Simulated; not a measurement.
# BBr3 (P6_3/m), zone-centre modes

Method: DFT PBEsol, scalar-relativistic, plane waves, PAW. Settings: plane waves to 420 eV, k-mesh 6×6×4 (Γ-centred), Gaussian smearing 0.05 eV. No spin polarisation.

Reference structure (relaxed at this level; it needn't be the usual structure):

```xyz
8
Lattice="6.5699 0.0000 0.0000 -3.2850 5.6897 0.0000 0.0000 0.0000 7.0312" Properties=species:S:1:pos:R:3 pbc="T T T"
B     0.0000    3.7931    1.7578
B     3.2850    1.8966    5.2734
Br   -0.8083    2.0753    1.7578
Br    4.3685    0.3376    5.2734
Br    1.8919    3.9520    1.7578
Br    4.0933    3.6144    5.2734
Br   -1.0835    5.3521    1.7578
Br    1.3931    1.7377    5.2734
```

The cell holds molecules and no dispersion correction was added, so their binding is poorly described.

Harmonic modes by finite displacements of 0.02 Å, without the LO–TO term.

At this geometry, is the structure stable against these modes?

Yes: no mode is imaginary beyond 10 cm⁻¹, and only the three translations lie near zero.

List the wavenumbers in cm⁻¹.

0, 0, 0, 20, 20, 24, 25, 25, 29, 32, 32, 34, 146, 146, 146, 146, 274, 274, 365, 368, 792, 792, 792, 792.

Cost: 1 run of about 3.5 core-minutes, on AMD EPYC 7R43 (Zen 3) (shared hosts).